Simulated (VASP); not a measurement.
# SmS under changes of volume

One of the cells (25.920 Å³/atom); the others are scaled copies at fixed shape and fractional positions:

```
CELL_PARAMETERS angstrom
0.00000 2.95947 2.95947
2.95947 0.00000 2.95947
2.95947 2.95947 0.00000
ATOMIC_POSITIONS crystal
Sm 0.50000 0.50000 0.50000
S 0.00000 0.00000 0.00000
```

| Quantity | Value |
| --- | --- |
| Program | VASP 6.6.1 |
| Functional | PBE |
| Potentials or basis | VASP PAW PBE potentials, release 64 (Sm, S) |
| Cutoff | 520 eV |
| k mesh | 8 × 8 × 8 |
| Occupations | fermi-dirac, width 0.05 eV |
| Spin | collinear spin, ferromagnetic start |
| Starting moments | [5.0, 0.0] μB |

```csv
volume (Å³/atom),energy over the lowest point (meV/atom),pressure (GPa),moment (μB per cell)
23.887,2.57,1.5,5.88
24.396,0.00,0.2,5.89
24.904,1.21,-0.9,5.91
25.920,13.09,-2.8,5.94
26.429,23.13,-3.6,5.95
26.937,?,?,?
```

What does the run at 26.937 Å³/atom give?

Energy over the lowest point 35.64 meV/atom; pressure -4.3 GPa; moment 5.96 μB per cell.

Worked out: A Birch-Murnaghan fit of order 3 (a polynomial in V^(-2/3)) to the other rows has its minimum at 24.48 Å³/atom with B0 = V·E''(V) = 55 GPa and B' = 4.8. It gives 35.43 meV/atom at 26.937 Å³/atom, against the run's 35.64, and -dE/dV = -4.2 GPa, against -4.3. A straight line through the other rows of the moment, of slope 0.0288 μB per Å³/atom, extrapolates to 5.97 μB, against the run's 5.96.

Energies are extrapolated to zero smearing.

Caveats: the magnetic or orbital state may not be the lowest; without U or exact exchange the f levels are misplaced, which can close gaps and shift moments and volumes.

Run times: 6 timed runs behind this (PBE equation of state; inputs of 2 atoms) took 61 to 77 s of wall time each (median 64 s), on one MPI rank of Intel Xeon Platinum 8559C (Emerald Rapids). Launch command: `mpirun -np 1 vasp_std > vasp.out`. The hosts were shared, so the times are rough.
